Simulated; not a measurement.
BaO2:

```
Ba O
1.0
    -1.90080    1.90080    3.38930
     1.90080   -1.90080    3.38930
     1.90080    1.90080   -3.38930
Ba O
1 2
Cartesian
  0.0000 0.0000 0.0000
  0.0000 0.0000 4.1302
  0.0000 0.0000 2.6484
```

Base run:

- Program: an electronic-structure code
- Functional: PBEsol
- Potentials or basis: built-in PAW
- Cutoff: 420 eV (not typed: the program's choice for these potentials)
- k mesh: 10 × 10 × 10
- Occupations: fermi-dirac, width 0.05 eV
- Spin: no spin polarisation

Its results: band gap on the k mesh 2.10 eV, direct; pressure -1.8 GPa; largest force 0.265 eV/Å.

Q: The run is repeated on the same cell with these changes: functional from PBEsol to r2SCAN; cutoff from 420 eV (not typed: the program's choice for these potentials) to 500 eV (not typed: the program's choice for these potentials). What comes out?

A: Band gap on the k mesh 2.69 eV, direct; pressure 1.1 GPa; largest force 0.129 eV/Å.

r2SCAN gives the wider gap, since meta-GGAs in the generalised Kohn-Sham scheme recover part of the derivative discontinuity.

Caveats: spin-orbit coupling is left out, which moves the levels of the heavy elements; the PAW data sets come from PBE, with cores solved anew for the run's functional, which leaves a small shift of forces and pressure.

Wall time of the runs with 3 atoms in the input: PBEsol band structure, 5.2 s; r2SCAN band structure, 13 s. They ran on 2 threads of AMD EPYC 7R43 (Zen 3). Each time covers all that its run computed. The hosts were shared, so the times are rough. The program was a development build.
